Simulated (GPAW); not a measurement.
# PbF2 (Fluorocronite) (Fm-3m) in GPAW: further runs

The runs below take PbF2 (Fluorocronite) through relaxation of cell and atoms, with PBEsol+D3(BJ)+ATM, PBEsol+D4.

Program: GPAW 26.7.0. These are calculated values, not measurements. Logs are shortened: lines on timing, memory, paths and dates and some standing lists are left out, and cuts for length are marked. The log counts tension as positive stress, the text compression.

### Step 1. The structure

The structure is cubic, space group Fm-3m (No. 225). The conventional cell has a = 5.927 Å, b = 5.927 Å, c = 5.927 Å, α = 90.00°, β = 90.00°, γ = 90.00°. Pb (site symmetry m-3m) has 8 F at 2.57 Å as nearest neighbours. F (site symmetry -43m) has 4 Pb at 2.57 Å as nearest neighbours.

### Step 2. Relaxation of cell and atoms, PBEsol+D3(BJ)+ATM

File run.py:

```python
from ase import Atoms
from ase.calculators.mixing import SumCalculator
from ase.filters import FrechetCellFilter
from ase.io import write
from ase.optimize import BFGS
from dftd3.ase import DFTD3
from gpaw import GPAW, PW, setup_paths

setup_paths.insert(0, '.')

atoms = Atoms(['Pb', 'F', 'F'],
              cell=[[0.0, 2.96366, 2.96366],
                    [2.96366, 0.0, 2.96366],
                    [2.96366, 2.96366, 0.0]],
              scaled_positions=[[0.0, 0.0, 0.0],
                                [0.75, 0.75, 0.75],
                                [0.25, 0.25, 0.25]],
              pbc=True)

calc = GPAW(mode=PW(800),
            xc='PBEsol',
            kpts={'size': (8, 8, 8), 'gamma': True},
            occupations={'name': 'fermi-dirac', 'width': 0.05},
            nbands=25,
            convergence={'density': 1e-05, 'forces': 0.0001},
            maxiter=150,
            txt='gpaw.txt')
atoms.calc = SumCalculator([calc, DFTD3(damping='d3bj', params_tweaks=dict(method='pbesol', atm=True))])
opt = BFGS(FrechetCellFilter(atoms), trajectory='relax.traj', logfile='-')
done = opt.run(fmax=0.02, steps=60)
calc.write('gs.gpw')
write('result.traj', atoms)
print('Converged:', done)
print('Cell:', atoms.cell.cellpar().round(4))
print('Volume:', round(atoms.get_volume(), 4))
print(atoms.get_scaled_positions().round(5))
```

Potentials or basis: PAW data sets generated in the run's folder for this functional, pw.

Started as:

```sh
$ gpaw-setup -f PBEsol F Pb
$ OMP_NUM_THREADS=1 python run.py
```

gpaw.txt:

```text
__  _  _
 | _ |_)|_||  |
 |__||  | ||/\| - 26.7.0

Input parameters:
  mode=PW(ecut=800.0),
  convergence={'density': 1e-05, 'forces': 0.0001},
  kpts=MonkhorstPack(size=(8, 8, 8), gamma=True),
  maxiter=150,
  nbands=25,
  occupations=Occupations(name='fermi-dirac', width=0.05),
  xc=XC(name='PBEsol')

Diagonalizing LCAO Hamiltonian
Converting LCAO to pw mode

                     F

            F

       Pb

Atoms  # Å, Bohr magnetons
|   | symbol |        x |        y |        z |    initial magnetic moments |
|---|--------|----------|----------|----------|-----------------------------|
| 0 |     Pb | 0.000000 | 0.000000 | 0.000000 | ( 0.0000,  0.0000,  0.0000) |
| 1 |      F | 4.445490 | 4.445490 | 4.445490 | ( 0.0000,  0.0000,  0.0000) |
| 2 |      F | 1.481830 | 1.481830 | 1.481830 | ( 0.0000,  0.0000,  0.0000) |

Unit cell  # Å
| periodic |        x |        y |        z |  lengths |    angles |
|----------|----------|----------|----------|----------|-----------|
|      yes | 0.000000 | 2.963660 | 2.963660 | 4.191248 | 60.000000 |
|      yes | 2.963660 | 0.000000 | 2.963660 | 4.191248 | 60.000000 |
|      yes | 2.963660 | 2.963660 | 0.000000 | 4.191248 | 60.000000 |

Number of symmetries: 48
Symmetry operations  # r_c * U_cc + t_c -> r_c
|    | kind |            matrix            |
|----|------|------------------------------|
|  0 |  σ   |  1, 0, 0,  1, 0,-1,  1,-1, 0 |
|  1 |  C2  |  1, 0, 0,  1,-1, 0,  1, 0,-1 |
|  2 |  E   |  1, 0, 0,  0, 1, 0,  0, 0, 1 |
|  3 |  σ   |  1, 0, 0,  0, 0, 1,  0, 1, 0 |
|  4 |  C4  |  1, 0,-1,  1, 0, 0,  1,-1, 0 |
|  5 |  S6  |  1, 0,-1,  1,-1, 0,  1, 0, 0 |
|  6 |  σ   |  1, 0,-1,  0, 1,-1,  0, 0,-1 |
|  7 |  C3  |  1, 0,-1,  0, 0,-1,  0, 1,-1 |
|  8 |  S6  |  1,-1, 0,  1, 0, 0,  1, 0,-1 |
|  9 |  C4  |  1,-1, 0,  1, 0,-1,  1, 0, 0 |
| 10 |  C3  |  1,-1, 0,  0,-1, 1,  0,-1, 0 |
| 11 |  σ   |  1,-1, 0,  0,-1, 0,  0,-1, 1 |
| 12 |  σ   |  0, 1, 0,  1, 0, 0,  0, 0, 1 |
| 13 |  C4  |  0, 1, 0,  0, 1,-1, -1, 1, 0 |
[... 225 lines left out ...]
Gap: 4.235 eV
Transition (v -> c):
  (s=0, k=16, n=13, [0.50, 0.25, -0.25]) -> (s=0, k=24, n=14, [0.50, 0.50, 0.00])
Direct/indirect transitions are different
Direct gap: 4.385 eV
Transition at: (s=0, k=24, n=13, [0.50, 0.50, 0.00])

Stress tensor  # eV/Ang^3
|         x |         y |        z |
|-----------|-----------|----------|
|  0.015418 | -0.000000 | 0.000000 |
| -0.000000 |  0.015418 | 0.000000 |
|  0.000000 |  0.000000 | 0.015418 |

Forces  # eV/Ang
|        x |        y |        z |
|----------|----------|----------|
|  0.00000 | -0.00000 | -0.00000 |  # Pb   0
|  0.00000 |  0.00000 | -0.00000 |  # F    1
| -0.00000 |  0.00000 |  0.00000 |  # F    2

Interpolating wave functions to new cell

                     F

            F

       Pb

Atoms  # Å, Bohr magnetons
|   | symbol |         x |         y |         z |    initial magnetic moments |
|---|--------|-----------|-----------|-----------|-----------------------------|
| 0 |     Pb | -0.000000 | -0.000000 | -0.000000 | ( 0.0000,  0.0000,  0.0000) |
| 1 |      F |  4.437047 |  4.437047 |  4.437047 | ( 0.0000,  0.0000,  0.0000) |
| 2 |      F |  1.479016 |  1.479016 |  1.479016 | ( 0.0000,  0.0000,  0.0000) |

Unit cell  # Å
| periodic |        x |        y |         z |  lengths |    angles |
|----------|----------|----------|-----------|----------|-----------|
|      yes | 0.000000 | 2.958032 |  2.958032 | 4.183288 | 60.000000 |
|      yes | 2.958032 | 0.000000 |  2.958032 | 4.183288 | 60.000000 |
|      yes | 2.958032 | 2.958032 | -0.000000 | 4.183288 | 60.000000 |

Number of symmetries: 48
Symmetry operations  # r_c * U_cc + t_c -> r_c
|    | kind |            matrix            |
|----|------|------------------------------|
|  0 |  σ   |  1, 0, 0,  1, 0,-1,  1,-1, 0 |
|  1 |  C2  |  1, 0, 0,  1,-1, 0,  1, 0,-1 |
|  2 |  E   |  1, 0, 0,  0, 1, 0,  0, 0, 1 |
|  3 |  σ   |  1, 0, 0,  0, 0, 1,  0, 1, 0 |
|  4 |  C4  |  1, 0,-1,  1, 0, 0,  1,-1, 0 |
|  5 |  S6  |  1, 0,-1,  1,-1, 0,  1, 0, 0 |
|  6 |  σ   |  1, 0,-1,  0, 1,-1,  0, 0,-1 |
|  7 |  C3  |  1, 0,-1,  0, 0,-1,  0, 1,-1 |
|  8 |  S6  |  1,-1, 0,  1, 0, 0,  1, 0,-1 |
|  9 |  C4  |  1,-1, 0,  1, 0,-1,  1, 0, 0 |
| 10 |  C3  |  1,-1, 0,  0,-1, 1,  0,-1, 0 |
| 11 |  σ   |  1,-1, 0,  0,-1, 0,  0,-1, 1 |
| 12 |  σ   |  0, 1, 0,  1, 0, 0,  0, 0, 1 |
| 13 |  C4  |  0, 1, 0,  0, 1,-1, -1, 1, 0 |
[... 230 lines left out ...]
Stress tensor  # eV/Ang^3
|        x |        y |        z |
|----------|----------|----------|
| 0.012939 | 0.000000 | 0.000000 |
| 0.000000 | 0.012939 | 0.000000 |
| 0.000000 | 0.000000 | 0.012939 |

Forces  # eV/Ang
|        x |       y |       z |
|----------|---------|---------|
| -0.00000 | 0.00000 | 0.00000 |  # Pb   0
| -0.00000 | 0.00000 | 0.00000 |  # F    1
| -0.00000 | 0.00000 | 0.00000 |  # F    2

Interpolating wave functions to new cell

                     F

            F

       Pb

Atoms  # Å, Bohr magnetons
|   | symbol |         x |        y |         z |    initial magnetic moments |
|---|--------|-----------|----------|-----------|-----------------------------|
| 0 |     Pb | -0.000000 | 0.000000 | -0.000000 | ( 0.0000,  0.0000,  0.0000) |
| 1 |      F |  4.368664 | 4.368664 |  4.368664 | ( 0.0000,  0.0000,  0.0000) |
| 2 |      F |  1.456221 | 1.456221 |  1.456221 | ( 0.0000,  0.0000,  0.0000) |

Unit cell  # Å
| periodic |        x |        y |        z |  lengths |    angles |
|----------|----------|----------|----------|----------|-----------|
|      yes | 0.000000 | 2.912443 | 2.912443 | 4.118816 | 60.000000 |
|      yes | 2.912443 | 0.000000 | 2.912443 | 4.118816 | 60.000000 |
|      yes | 2.912443 | 2.912443 | 0.000000 | 4.118816 | 60.000000 |

Number of symmetries: 48
Symmetry operations  # r_c * U_cc + t_c -> r_c
|    | kind |            matrix            |
|----|------|------------------------------|
|  0 |  σ   |  1, 0, 0,  1, 0,-1,  1,-1, 0 |
|  1 |  C2  |  1, 0, 0,  1,-1, 0,  1, 0,-1 |
|  2 |  E   |  1, 0, 0,  0, 1, 0,  0, 0, 1 |
|  3 |  σ   |  1, 0, 0,  0, 0, 1,  0, 1, 0 |
|  4 |  C4  |  1, 0,-1,  1, 0, 0,  1,-1, 0 |
|  5 |  S6  |  1, 0,-1,  1,-1, 0,  1, 0, 0 |
|  6 |  σ   |  1, 0,-1,  0, 1,-1,  0, 0,-1 |
|  7 |  C3  |  1, 0,-1,  0, 0,-1,  0, 1,-1 |
|  8 |  S6  |  1,-1, 0,  1, 0, 0,  1, 0,-1 |
|  9 |  C4  |  1,-1, 0,  1, 0,-1,  1, 0, 0 |
| 10 |  C3  |  1,-1, 0,  0,-1, 1,  0,-1, 0 |
| 11 |  σ   |  1,-1, 0,  0,-1, 0,  0,-1, 1 |
| 12 |  σ   |  0, 1, 0,  1, 0, 0,  0, 0, 1 |
| 13 |  C4  |  0, 1, 0,  0, 1,-1, -1, 1, 0 |
[... 224 lines left out ...]
Gap: 4.211 eV
Transition (v -> c):
  (s=0, k=16, n=13, [0.50, 0.25, -0.25]) -> (s=0, k=24, n=14, [0.50, 0.50, 0.00])
Direct/indirect transitions are different
Direct gap: 4.368 eV
Transition at: (s=0, k=24, n=13, [0.50, 0.50, 0.00])

Stress tensor  # eV/Ang^3
|         x |         y |         z |
|-----------|-----------|-----------|
| -0.010104 | -0.000000 |  0.000000 |
| -0.000000 | -0.010104 |  0.000000 |
|  0.000000 |  0.000000 | -0.010104 |

Forces  # eV/Ang
|       x |        y |        z |
|---------|----------|----------|
| 0.00000 | -0.00000 |  0.00000 |  # Pb   0
| 0.00000 |  0.00000 |  0.00000 |  # F    1
| 0.00000 | -0.00000 | -0.00000 |  # F    2

Interpolating wave functions to new cell

                     F

            F

       Pb

Atoms  # Å, Bohr magnetons
|   | symbol |         x |        y |         z |    initial magnetic moments |
|---|--------|-----------|----------|-----------|-----------------------------|
| 0 |     Pb | -0.000000 | 0.000000 | -0.000000 | ( 0.0000,  0.0000,  0.0000) |
| 1 |      F |  4.373568 | 4.373568 |  4.373568 | ( 0.0000,  0.0000,  0.0000) |
| 2 |      F |  1.457856 | 1.457856 |  1.457856 | ( 0.0000,  0.0000,  0.0000) |

Unit cell  # Å
| periodic |        x |        y |         z |  lengths |    angles |
|----------|----------|----------|-----------|----------|-----------|
|      yes | 0.000000 | 2.915712 |  2.915712 | 4.123439 | 60.000000 |
|      yes | 2.915712 | 0.000000 |  2.915712 | 4.123439 | 60.000000 |
|      yes | 2.915712 | 2.915712 | -0.000000 | 4.123439 | 60.000000 |

Number of symmetries: 48
Symmetry operations  # r_c * U_cc + t_c -> r_c
|    | kind |            matrix            |
|----|------|------------------------------|
|  0 |  σ   |  1, 0, 0,  1, 0,-1,  1,-1, 0 |
|  1 |  C2  |  1, 0, 0,  1,-1, 0,  1, 0,-1 |
|  2 |  E   |  1, 0, 0,  0, 1, 0,  0, 0, 1 |
|  3 |  σ   |  1, 0, 0,  0, 0, 1,  0, 1, 0 |
|  4 |  C4  |  1, 0,-1,  1, 0, 0,  1,-1, 0 |
|  5 |  S6  |  1, 0,-1,  1,-1, 0,  1, 0, 0 |
|  6 |  σ   |  1, 0,-1,  0, 1,-1,  0, 0,-1 |
|  7 |  C3  |  1, 0,-1,  0, 0,-1,  0, 1,-1 |
|  8 |  S6  |  1,-1, 0,  1, 0, 0,  1, 0,-1 |
|  9 |  C4  |  1,-1, 0,  1, 0,-1,  1, 0, 0 |
| 10 |  C3  |  1,-1, 0,  0,-1, 1,  0,-1, 0 |
| 11 |  σ   |  1,-1, 0,  0,-1, 0,  0,-1, 1 |
| 12 |  σ   |  0, 1, 0,  1, 0, 0,  0, 0, 1 |
| 13 |  C4  |  0, 1, 0,  0, 1,-1, -1, 1, 0 |
[... 222 lines left out ...]
Gap: 4.213 eV
Transition (v -> c):
  (s=0, k=16, n=13, [0.50, 0.25, -0.25]) -> (s=0, k=24, n=14, [0.50, 0.50, 0.00])
Direct/indirect transitions are different
Direct gap: 4.370 eV
Transition at: (s=0, k=24, n=13, [0.50, 0.50, 0.00])

Stress tensor  # eV/Ang^3
|         x |         y |         z |
|-----------|-----------|-----------|
| -0.008266 |  0.000000 |  0.000000 |
|  0.000000 | -0.008266 |  0.000000 |
|  0.000000 |  0.000000 | -0.008266 |

Forces  # eV/Ang
|        x |        y |        z |
|----------|----------|----------|
| -0.00000 | -0.00000 | -0.00000 |  # Pb   0
|  0.00000 |  0.00000 |  0.00000 |  # F    1
| -0.00000 | -0.00000 |  0.00000 |  # F    2

# Writing to gs.gpw (mode='')
```

It took 2.5 min on 1 thread of Arm Neoverse V1, shared host; peak memory 0.25 GiB.

Results:

| Quantity | Value |
| --- | --- |
| Free energy | -15.4683 eV |
| Relaxed volume | 16.53 Å³/atom |
| Relaxed cell | a = 4.123 Å, b = 4.123 Å, c = 4.123 Å, α = 60.00°, β = 60.00°, γ = 60.00° |
| Space group after relaxing (to 0.05 Å) | Fm-3m (No. 225) |
| Energy gained by relaxing | 3.6 meV/atom |
| Ionic steps | 4 |
| Pressure after relaxing | 0.0 GPa |
| Band gap on the k mesh | 4.21 eV, indirect (least direct gap 4.37 eV) |
| Dispersion energy per atom | -0.140 eV |

Step by step:
```
step  energy change (eV)  largest force (eV/Å)  pressure (GPa)  volume (Å³)
   1              0.0000                0.0000           -3.69        52.06
   2             -0.0041                0.0000           -3.30        51.77
   3             -0.0092                0.0000            0.27        49.41
   4             -0.0107                0.0000           -0.02        49.58
```

Final structure:
```xyz
3
Lattice="0.0000 2.9157 2.9157 2.9157 0.0000 2.9157 2.9157 2.9157 0.0000" Properties=species:S:1:pos:R:3 pbc="T T T"
Pb    0.0000    0.0000    0.0000
F     4.3736    4.3736    4.3736
F     1.4579    1.4579    1.4579
```

Caveat: the real-space grid changes only in steps as the cell moves; spin-orbit coupling is left out, which as a rule narrows the gap of such compounds by several tenths of an eV.

### Step 3. Relaxation of cell and atoms, PBEsol+D4

run.py, as its differences from that of step 2:

```diff
@@ -5,3 +5,3 @@
 from ase.optimize import BFGS
-from dftd3.ase import DFTD3
+from dftd4.ase import DFTD4
 from gpaw import GPAW, PW, setup_paths
@@ -27,3 +27,3 @@
             txt='gpaw.txt')
-atoms.calc = SumCalculator([calc, DFTD3(damping='d3bj', params_tweaks=dict(method='pbesol', atm=True))])
+atoms.calc = SumCalculator([calc, DFTD4(method='pbesol')])
 opt = BFGS(FrechetCellFilter(atoms), trajectory='relax.traj', logfile='-')
```

Potentials or basis: PAW data sets generated in the run's folder for this functional, pw.

Started as:

```sh
$ gpaw-setup -f PBEsol F Pb
$ OMP_NUM_THREADS=1 python run.py
```

Run time: 6 min. Hardware: 1 thread of Arm Neoverse V1, shared host; peak memory 0.41 GiB.

It converged, with:

```yaml
Free_energy: -15.3710 eV
Relaxed_volume: 16.61 Å³/atom
Relaxed_cell: a = 4.130 Å, b = 4.130 Å, c = 4.130 Å, α = 60.00°, β = 60.00°, γ = 60.00°
Space_group_after_relaxing_to_0.05_Å: Fm-3m (No. 225)
Energy_gained_by_relaxing: 0.2 meV/atom
Ionic_steps: 5
Pressure_after_relaxing: 0.0 GPa
Band_gap_on_the_k_mesh: 4.22 eV, indirect (least direct gap 4.37 eV)
Dispersion_energy_per_atom: -0.106 eV
```

Step by step:
| step | energy change (eV) | largest force (eV/Å) | pressure (GPa) | volume (Å³) |
| --- | --- | --- | --- | --- |
| 1 | 0.0000 | 0.0000 | -1.53 | 52.06 |
| 2 | -0.0005 | 0.0000 | -1.63 | 51.94 |
| 3 | -0.0015 | 0.0000 | -0.22 | 49.96 |
| 4 | 0.0008 | 0.0000 | 0.25 | 49.67 |
| 5 | -0.0005 | 0.0000 | 0.00 | 49.83 |

Final structure:
```cif
data_structure
_symmetry_space_group_name_H-M 'P 1'
_symmetry_Int_Tables_number 1
_cell_length_a 4.1304
_cell_length_b 4.1304
_cell_length_c 4.1304
_cell_angle_alpha 60.000
_cell_angle_beta 60.000
_cell_angle_gamma 60.000
_cell_volume 49.83
loop_
_atom_site_label
_atom_site_type_symbol
_atom_site_fract_x
_atom_site_fract_y
_atom_site_fract_z
_atom_site_occupancy
Pb1 Pb 0.00000 0.00000 0.00000 1
F1 F 0.75000 0.75000 0.75000 1
F2 F 0.25000 0.25000 0.25000 1
```

Levels at points of the mesh, in eV from the valence-band top:
| k point | band 10 | band 11 | band 12 | band 13 | band 14 | band 15 | band 16 | band 17 | band 18 | band 19 |
| --- | --- | --- | --- | --- | --- | --- | --- | --- | --- | --- |
| (0.00, 0.00, 0.00) | -2.83 | -2.83 | -2.32 | -2.32 | -2.32 | 6.63 | 6.63 | 6.63 | 10.60 | 15.00 |
| (0.50, 0.00, 0.00) | -3.09 | -3.09 | -2.48 | -2.48 | -0.06 | 4.86 | 7.64 | 7.64 | 13.09 | 13.62 |
| (0.50, 0.50, 0.00) | -4.03 | -1.87 | -1.85 | -1.85 | -0.16 | 4.22 | 7.91 | 7.91 | 8.66 | 14.16 |
| (0.50, 0.50, 0.50) | -3.09 | -3.09 | -2.48 | -2.48 | -0.06 | 4.86 | 7.64 | 7.64 | 13.09 | 13.62 |

Caveat: the real-space grid changes only in steps as the cell moves; spin-orbit coupling is left out, which as a rule narrows the gap of such compounds by several tenths of an eV.
